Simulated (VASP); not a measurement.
GeP3, 8 atoms in the cell. The structure is trigonal, space group R-3m (No. 166). The conventional cell has a = 7.086 Å, b = 7.086 Å, c = 10.172 Å, α = 90.00°, β = 90.00°, γ = 120.00°. Ge (site symmetry 3m) has 3 P at 2.48 Å as nearest neighbours. P (site symmetry m) has 2 P at 2.23 Å and 1 Ge at 2.48 Å as nearest neighbours. 

- Program: VASP 6.6.1
- Task: relaxation of cell and atoms
- Functional: PBE
- Potentials or basis: VASP PAW PBE potentials, release 64 (Ge_d, P)
- Cutoff: 520 eV
- k mesh: 6 × 6 × 6
- Occupations: gaussian, width 0.1 eV
- Spin: no spin polarisation
- Further INCAR settings: ALGO = Normal; EDIFF = 1e-07; IBRION = 2; POTIM = 0.3; EDIFFG = -0.005; NSW = 60; ISIF = 3

Potentials or basis: VASP PAW PBE potentials, release 64 (Ge_d, P).

Command:

```console
$ cat potpaw_PBE.64/Ge_d/POTCAR potpaw_PBE.64/P/POTCAR > POTCAR
$ mpirun -np 4 vasp_std > vasp.out
```

Hardware: 4 MPI ranks on Intel(R) Xeon(R) Platinum 8375C CPU @ 2.90GHz (Ice Lake) (shared host).

Task: How long does it take, and how much memory?

Result: It took 110 s on 4 MPI ranks on Intel(R) Xeon(R) Platinum 8375C CPU @ 2.90GHz (Ice Lake), on a shared host, peak memory 0.31 GiB a rank. Counts: scf iterations 22, k points 32, ion steps 2.
